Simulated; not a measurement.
Crystal: Cu3Pd.

```
CELL_PARAMETERS angstrom
3.69000 0.00000 0.00000
0.00000 3.69000 0.00000
0.00000 0.00000 3.69000
ATOMIC_POSITIONS crystal
Pd 0.00000 0.00000 0.00000
Cu 0.50000 0.50000 0.00000
Cu 0.50000 0.00000 0.50000
Cu 0.00000 0.50000 0.50000
```

Program: an electronic-structure code. Alike in all runs: potentials or basis all-electron LAPW, scalar-relativistic; no spin polarisation; cell as given; k mesh 7 × 7 × 7; smearing fermi-dirac 0.05 eV.

Question: Order these runs on this cell by their pressure, lowest first.
A. level r2SCAN; cutoff (eV) 269; basis error allowed 0.002 eV/atom
B. level LDA; cutoff (eV) 269; basis error allowed 0.002 eV/atom
C. level PBEsol; cutoff (eV) 291; basis error allowed 0.001 eV/atom

Answer: B (-10.6 GPa), C (-4.7 GPa), A (-2.2 GPa).

Not every run made on this cell is shown here.

Run times: 3 timed runs behind this (inputs of 4 atoms) needed 13 to 16 s of wall time each, on 2 threads of Arm Neoverse V2. The hosts were shared, and the program was a development build.
